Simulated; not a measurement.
LuSb:

```
Lu Sb
1.0
     0.00000    3.03933    3.03933
     3.03933    0.00000    3.03933
     3.03933    3.03933    0.00000
Lu Sb
1 1
Direct
  0.00000 0.00000 0.00000
  0.50000 0.50000 0.50000
```

The cell is a database's computed one.

- Program: an electronic-structure code
- Task: relaxation of cell and atoms
- Functional: LDA
- Potentials or basis: built-in PAW
- Cutoff: 420 eV (not typed: the program's choice for these potentials)
- k mesh: 8 × 8 × 8
- Occupations: fermi-dirac, width 0.05 eV
- Spin: no spin polarisation

At the start: volume 28.08 Å³/atom.

How do energy, volume and symmetry change on relaxing?

It ends after 5 steps and the volume is 26.08 Å³/atom (-7.1 %); space group Fm-3m (No. 225, to 0.05 Å).

Step by step:
| step | energy change (eV) | largest force (eV/Å) | volume (Å³) |
| --- | --- | --- | --- |
| 1 | 0.0000 | 0.0000 | 56.15 |
| 2 | -0.0202 | 0.0000 | 49.11 |
| 3 | -0.0624 | 0.0000 | 52.47 |
| 4 | -0.0630 | 0.0000 | 52.16 |
| 5 | -0.0621 | 0.0000 | 52.16 |

Final structure:
```
Lu Sb
1.0
     0.00000    2.96559    2.96559
     2.96559    0.00000    2.96559
     2.96559    2.96559    0.00000
Lu Sb
1 1
Direct
  0.00000 0.00000 0.00000
  0.50000 0.50000 0.50000
```

Caveat: the plane-wave basis is chosen anew once the cell has moved, so the energies of steps on either side of that aren't comparable; the PAW data sets come from PBE, with cores solved anew for the run's functional, which leaves a small shift of forces and pressure.

Timing: the LDA cell relaxation behind this (2 atoms in its input) needed 4.8 s (wall time) on 2 threads of Intel Xeon Platinum 8488C (Sapphire Rapids), with a peak memory of 0.36 GiB. Command: `dft run input.yaml --threads 2 --pin off --max-ram 5632MiB --backend cpu --events-out ev --progress --plain --runs-dir out`. The host was shared with other jobs. The program was a development build.
